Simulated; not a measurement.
## TaRu: pressure against volume

TaRu, P4/mmm, a = 3.043 Å, c = 3.394 Å. The structure is a COD entry; whether it is the stable form wasn't checked. The program: r2SCAN, PAW, 500 eV, Γ-centred 14×14×12 mesh on 2 atoms, Gaussian smearing 0.10 eV; no spin polarisation. Shape and atoms are relaxed at each volume; pressure is positive in compression.

```
V (Å³/atom) P (GPa)
     13.830        ?
     14.302    31.13
     14.773    19.08
     15.245     8.78
     15.716     0.00
     16.188    -7.48
     16.659   -13.86
     17.288   -20.93
```

Problem. Take V0 = 15.716 Å³/atom, fit the third-order Birch–Murnaghan form to the other rows, and predict the missing pressure.

Solution. With the Eulerian strain f = ½[(V0/V)^(2/3) − 1] and y = P/[3f(1 + 2f)^(5/2)], the form is the line y = B0 + 1.5 B0 (B0′ − 4) f. Rows (f, y): 0.03244, 273.4; 0.02106, 272.4; 0.01025, 271.4; -0.00977, 268.1; -0.01905, 267.3; -0.03079, 265.6. Means f = 0.0006900, y = 269.70; Σ(Δf)² = 0.003004, ΣΔfΔy = 0.3819; the slope is their ratio. y = 269.6 + 127.1 f GPa, so B0 = 269.6 GPa and B0′ = 4 + 2 × (127.1)/(3 × 269.6) = 4.31. At V = 13.830, f = 0.04448, y = 275.25 and P = 45.45 GPa. The run gave 45.24 GPa, so the fit is 0.21 GPa too high, a small miss on the scale of the series.

Spin–orbit coupling is left out, which can shift energies with elements as heavy as these.

Wall times with 2 atoms in the input, where recorded: r2SCAN fixed-volume relaxation (7 runs), 36 to 82 s each on one thread of Arm Neoverse V2; r2SCAN cell relaxation, 2.9 min on one thread of Arm Neoverse N1. Each time covers all that its run computed. The hosts were shared, so the times are rough. The program was a development build.
